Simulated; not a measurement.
Input and command of a calculation (plane waves; scalar-relativistic PAW potentials unless the input names others):

```yaml
crystal:
  lattice:
    - [4.6058485414, 0.0, 0.0]
    - [0.0, 4.6058485414, 0.0]
    - [0.0, 0.0, 4.6058485414]
  atoms:
    - { symbol: Cs, position: [0.0, 0.0, 0.0] }
    - { symbol: Ca, position: [0.5, 0.5, 0.5] }
    - { symbol: F, position: [0.0, 0.5, 0.5] }
    - { symbol: F, position: [0.5, 0.0, 0.5] }
    - { symbol: F, position: [0.5, 0.5, 0.0] }
basis:
  ecutwfc: 500
kpoints:
  mp_grid: { grid: [6, 6, 6] }
hamiltonian:
  xc: r2scan
scf:
  occupations: { method: gaussian, width: 0.02 }
  max_iter: 75
output:
  forces: true
  eigenvalues: true
  stress: true
total_charge: -6
```

```bash
dft run input.yaml --threads 1 --pin off --max-ram 2560MiB --backend cpu --events-out ev --progress --plain --runs-dir out
```

Abridged log:
```
Basis set: ecut = 500 eV, 2517 PW (Γ), exchange–correlation on 144×144×144 points (64 copies of the dense FFT grid, shifted against one another)
Bands: 28, of which v1, the nominal top of the filled ones, is band 23 counted from 1 (22 counted from 0)
Symmetry: 48 space group operations
k-points: 20 of 216
SCF iter   1: F=—  HF=-9951.812709 eV  |F-HF|=—  |Δ(HF+E_count)|=         —  Δρ=5.58e-1  dr2=3.12e2  dr2_τ=6.74e0  ethr=1.77e-3  ⟨swp⟩=9.8  Hψ=3454  notcnv=0
SCF iter   2: F=—  HF=-9898.786991 eV  |F-HF|=—  |Δ(HF+E_count)|=    5.30e1  Δρ=1.77e-1  dr2=6.38e1  dr2_τ=8.41e0  ethr=1.77e-3  ⟨swp⟩=8.6  Hψ=2959  notcnv=0  defer=17
SCF iter   3: F=—  HF=-9889.121698 eV  |F-HF|=—  |Δ(HF+E_count)|=    9.67e0  Δρ=1.58e-1  dr2=2.96e1  dr2_τ=8.68e-1  ethr=1.77e-3  ⟨swp⟩=6.8  Hψ=2039  notcnv=0  defer=17
SCF iter   4: F=—  HF=-9885.136379 eV  |F-HF|=—  |Δ(HF+E_count)|=    3.99e0  Δρ=5.70e-2  dr2=4.91e0  dr2_τ=1.76e-1  ethr=1.77e-3  ⟨swp⟩=7.0  Hψ=1992  notcnv=0  defer=12
SCF iter   5: F=—  HF=-9884.398440 eV  |F-HF|=—  |Δ(HF+E_count)|=   7.38e-1  Δρ=2.19e-2  dr2=6.88e-1  dr2_τ=2.96e-2  ethr=1.77e-3  ⟨swp⟩=4.8  Hψ=1470  notcnv=0  defer=14
SCF iter   6: F=—  HF=-9884.514006 eV  |F-HF|=—  |Δ(HF+E_count)|=   1.16e-1  Δρ=7.72e-3  dr2=1.06e-1  dr2_τ=4.57e-3  ethr=1.49e-3  ⟨swp⟩=4.7  Hψ=1349  notcnv=0  defer=13
SCF iter   7: F=—  HF=-9884.501630 eV  |F-HF|=—  |Δ(HF+E_count)|=   1.24e-2  Δρ=3.06e-3  dr2=1.42e-2  dr2_τ=2.32e-4  ethr=2.30e-4  ⟨swp⟩=2.9  Hψ=741  notcnv=0  defer=14
SCF iter   8: F=—  HF=-9884.499510 eV  |F-HF|=—  |Δ(HF+E_count)|=   2.12e-3  Δρ=9.21e-4  dr2=8.52e-4  dr2_τ=4.48e-5  ethr=3.10e-5  ⟨swp⟩=4.7  Hψ=1075  notcnv=0  defer=14
SCF iter   9: F=—  HF=-9884.499980 eV  |F-HF|=—  |Δ(HF+E_count)|=   4.71e-4  Δρ=4.67e-4  dr2=4.24e-4  dr2_τ=1.19e-5  ethr=1.85e-6  ⟨swp⟩=2.6  Hψ=1000  notcnv=0  defer=15
SCF iter  10: F=—  HF=-9884.500054 eV  |F-HF|=—  |Δ(HF+E_count)|=   7.40e-5  Δρ=1.73e-4  dr2=4.16e-5  dr2_τ=3.80e-7  ethr=9.21e-7  ⟨swp⟩=1.3  Hψ=553  notcnv=0  defer=15
SCF iter  11: F=—  HF=-9884.500066 eV  |F-HF|=—  |Δ(HF+E_count)|=   1.16e-5  Δρ=6.14e-5  dr2=2.70e-6  dr2_τ=1.15e-7  ethr=9.05e-8  ⟨swp⟩=2.0  Hψ=866  notcnv=0  defer=15
SCF iter  12: F=—  HF=-9884.500069 eV  |F-HF|=—  |Δ(HF+E_count)|=   2.89e-6  Δρ=1.96e-5  dr2=2.10e-7  dr2_τ=8.06e-9  ethr=5.87e-9  ⟨swp⟩=2.2  Hψ=908  notcnv=0  defer=15
SCF iter  13: F=—  HF=-9884.500069 eV  |F-HF|=—  |Δ(HF+E_count)|=   2.98e-7  Δρ=1.12e-5  dr2=1.25e-7  dr2_τ=7.95e-9  ethr=2.17e-10  ⟨swp⟩=14.4  Hψ=3520  notcnv=0
SCF iter  14: F=-9884.500069 eV  HF=-9884.500069 eV  |F-HF|=1.13e-8  |Δ(HF+E_count)|=   3.18e-8  Δρ=4.75e-6  dr2=3.22e-8  dr2_τ=3.24e-10  ethr=2.17e-10  ⟨swp⟩=4.0  Hψ=1627  notcnv=0
SCF 1 converged in 14 iterations: F = -9884.500069 eV  dr2 = 3.22e-8
SCF converged after 14 iterations
Free energy (F): -9884.500069 eV
Harris-Foulkes:  -9884.500069 eV  (|F-HF|=1.13e-8)
Internal energy: -9884.497156 eV  (E = F + TS)
E sigma→0 (E₀):  -9884.498612 eV
Entropy (-TS):   -0.002914 eV (-0.583 meV/atom)
Fermi energy:    10.164121 eV
--- Forces (eV/Å), atoms counted from 1 ---
  atom   1  Cs     0.00000000     0.00000000     0.00000000
  atom   2  Ca     0.00000000     0.00000000     0.00000000
  atom   3  F      0.00000000     0.00000000     0.00000000
  atom   4  F      0.00000000     0.00000000     0.00000000
  atom   5  F      0.00000000     0.00000000     0.00000000
--- Stress (GPa, compression-positive) ---
      -12.692378       0.000000       0.000000
        0.000000     -12.692378       0.000000
        0.000000       0.000000     -12.692378
  P = ⅓ Tr σ = -12.6924 GPa (-126.924 kbar)
```

Problem. What is wrong with this input?

Solution. The fault is a net charge on a solid that should be neutral, 6 electrons a cell too many, offset by a uniform background, so that energy and pressure hang on that convention (total_charge: not typed → -6, the first being the value of the sound run). Setting it back cures it. The run converged all the same, with a total energy on another zero, pressure -12.69 GPa (with the neutralising background of the charged cell), largest force 0.000 eV/Å, no gap on the mesh, so convergence alone doesn't show that an input is right. A reference run from the same start on usual settings converged with pressure -2.79 GPa, largest force 0.000 eV/Å, gap on the mesh 7.65 eV.

The run took 15 s on 1 thread of Arm Neoverse V2, with other jobs on the host, peak memory 0.65 GiB.